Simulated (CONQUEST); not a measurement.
The system is TlI.

```xyz
2
Lattice="4.1980 0.0000 0.0000 0.0000 4.1980 0.0000 0.0000 0.0000 4.1980" Properties=species:S:1:pos:R:3 pbc="T T T"
Tl    0.0000    0.0000    0.0000
I     2.0990    2.0990    2.0990
```

| Item | Value |
| --- | --- |
| Program | CONQUEST 1.3 |
| Task | single point |
| Functional | PBE |
| Potentials or basis | PseudoDojo NC PBE, DZP, grid cutoff 120 Ha |
| k mesh | 6 × 6 × 6 |
| Occupations | fermi-dirac, width 0.05 eV |
| Spin | no spin polarisation |

On this cell: pressure 1.3 GPa; largest force zero by symmetry; band gap on the k mesh 1.61 eV, indirect (least direct gap 2.07 eV).

The same run follows on a disturbed copy (atoms moved at random, drawn with an rms of 0.05 Å):

```
Tl I
1.0
     4.19800    0.00000    0.00000
     0.00000    4.19800    0.00000
     0.00000    0.00000    4.19800
Tl I
1 1
Direct
  0.00599 0.99330 0.00100
  0.49473 0.50474 0.50107
```

Problem. What does the disturbed cell give?

Solution. The energy moves by +0.8 meV/atom; pressure 1.2 GPa; largest force 0.052 eV/Å; band gap on the k mesh 1.61 eV, indirect (least direct gap 2.08 eV).

Forces in eV/Å, atoms in the order of the input:
```
Tl  -0.036  0.037 -0.002
I    0.018 -0.018  0.000
```

The forces don't sum to zero, so they hold noise of the program's grid.

Caveats: spin-orbit coupling is left out, which as a rule narrows the gap of such compounds by several tenths of an eV; the basis of atomic orbitals isn't converged, which shifts pressures, moduli and gaps.

A k mesh can miss the band edges.

Timing: of two timed runs behind this (PBE single point), the shorter took 22 s of wall time and the longer 23 s, on one thread of Intel Xeon Platinum 8488C (Sapphire Rapids). Launch command: `Conquest`. The hosts were shared with other jobs.
